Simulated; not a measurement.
The system is In2Au.

```
CELL_PARAMETERS angstrom
0.00000 3.25100 3.25100
3.25100 0.00000 3.25100
3.25100 3.25100 0.00000
ATOMIC_POSITIONS crystal
Au 0.00000 0.00000 0.00000
In 0.75000 0.75000 0.75000
In 0.25000 0.25000 0.25000
```

Base run:

```yaml
Program: an electronic-structure code
Functional: PBEsol
Potentials_or_basis: all-electron LAPW, scalar-relativistic
Cutoff: 240 eV
Density_cutoff: 960 eV
Basis_error_allowed: 0.002 eV/atom
k_mesh: 7 × 7 × 7
Occupations: fermi-dirac, width 0.05 eV
Spin: no spin polarisation
```

Its results: pressure 1.5 GPa.

Question: After a change of settings the same cell gave: pressure -0.8 GPa. Which change was it?
A. potentials or basis from all-electron LAPW, scalar-relativistic to all-electron PAW datasets made for the crystal
B. k mesh from 7 × 7 × 7 to 5 × 5 × 5
C. potentials or basis from all-electron LAPW, scalar-relativistic to all-electron LAPW, inner shells corrected to Dirac's equation
D. functional from PBEsol to LDA

Answer: D.

LDA binds more tightly than PBEsol, so the same cell stands under less pressure.

Not every run made on this cell is shown here.

Wall-clock times with 3 atoms in the input: PBEsol single point, 11 s; PBEsol band structure (5 runs), 11 to 20 s each; LDA band structure, 20 s. They ran on 2 threads of various Arm Neoverse and Intel Xeon processors. Each time covers all that its run computed. The hosts were shared, and the program was a development build.
